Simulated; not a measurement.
Structure: MoPb2O5 (C2/m) from a database of computed structures, at its r2SCAN minimum. Space group C2/m (No. 12), monoclinic; conventional cell a = 14.259 Å, b = 5.817 Å, c = 7.357 Å, β = 113.5°, 17.48 Å³ an atom. Around Mo lie 4 O at 1.76–1.79 Å; around Pb lie 5 O at 2.31–2.62 Å; around Pb lie 3 O at 2.31–2.46 Å; around O lie 4 Pb at 2.31 Å; around O lie 1 Mo at 1.77 Å and 1 Pb at 2.57 Å; around O lie 1 Mo at 1.76 Å and 1 Pb at 2.62 Å; around O lie 1 Mo at 1.79 Å and 1 Pb at 2.46 Å.

```cif
data_structure
_symmetry_space_group_name_H-M 'P 1'
_symmetry_Int_Tables_number 1
_cell_length_a 7.6999
_cell_length_b 7.6999
_cell_length_c 7.3571
_cell_angle_alpha 111.699
_cell_angle_beta 111.699
_cell_angle_gamma 44.385
_cell_volume 279.73
loop_
_atom_site_label
_atom_site_type_symbol
_atom_site_fract_x
_atom_site_fract_y
_atom_site_fract_z
_atom_site_occupancy
Mo1 Mo 0.83123 0.83123 0.33942 1
Mo2 Mo 0.16877 0.16877 0.66058 1
Pb1 Pb 0.51223 0.51223 0.25452 1
Pb2 Pb 0.48777 0.48777 0.74548 1
Pb3 Pb 0.13598 0.13598 0.11328 1
Pb4 Pb 0.86402 0.86402 0.88672 1
O1 O 0.74703 0.25297 0.00000 1
O2 O 0.25297 0.74703 0.00000 1
O3 O 0.70085 0.70085 0.30307 1
O4 O 0.29915 0.29915 0.69693 1
O5 O 0.90265 0.38718 0.77959 1
O6 O 0.61282 0.09735 0.22041 1
O7 O 0.91027 0.91027 0.59904 1
O8 O 0.08973 0.08973 0.40096 1
O9 O 0.38718 0.90265 0.77959 1
O10 O 0.09735 0.61282 0.22041 1
```

3 runs of a plane-wave code on this cell differ in the functional (and in the settings that go with it). Levels are in eV from each run's valence top; v1 is the last filled band, c1 the first empty one.

Run A, mean stress -1.2 GPa (compression positive):
```
point     v4     v3     v2     v1    c1    c2
    Γ  -1.22  -0.75  -0.70  -0.25  4.58  5.21
    C  -1.49  -1.22  -0.42  -0.05  5.19  5.21
   Y₂  -1.52  -1.22  -0.54  -0.36  5.06  5.15
```

Run B, mean stress 0.0 GPa (compression positive):
```
point     v4     v3     v2     v1    c1    c2
    Γ  -0.95  -0.66  -0.62  -0.24  3.17  3.76
    C  -1.26  -1.08  -0.34  -0.05  3.70  3.72
   Y₂  -1.21  -0.94  -0.44  -0.31  3.57  3.72
```

Run C, mean stress -1.1 GPa (compression positive):
```
point     v4     v3     v2     v1    c1    c2
    Γ  -1.20  -0.74  -0.69  -0.25  3.86  4.49
    C  -1.47  -1.20  -0.41  -0.05  4.46  4.47
   Y₂  -1.49  -1.19  -0.52  -0.35  4.32  4.43
```

Question: Match the runs to r2SCAN, HSE06, PBE0.

Answer: A is PBE0, B is r2SCAN, C is HSE06. In order of the gap: r2SCAN 3.11, HSE06 3.78, PBE0 4.49 eV. The stress vanishes for r2SCAN, which relaxed the cell.

The values are computed, spin-unpolarised, and not measurements.

Spin-orbit coupling is left out; in compounds of Pb, Bi, Tl or Hg it can lower a gap by up to about 1 eV, split its edges or invert the bands.

The stress of a hybrid is loosely converged in these runs.

The meshes of the hybrids are coarse, so their gaps aren't converged to the digits shown.

Wall-clock times with 16 atoms in the input: PBE band structure, 21 s; r2SCAN relaxation, 39 s; PBE relaxation, 46 s; r2SCAN single point, 72 s; HSE06 single point, 3.6 min; PBE0 single point, 4.1 min. They ran on one NVIDIA H100 GPU, with 2 threads of AMD EPYC 7R13 (Zen 3). This isn't a like-for-like benchmark. The hosts were shared with other jobs. The program was a development build.
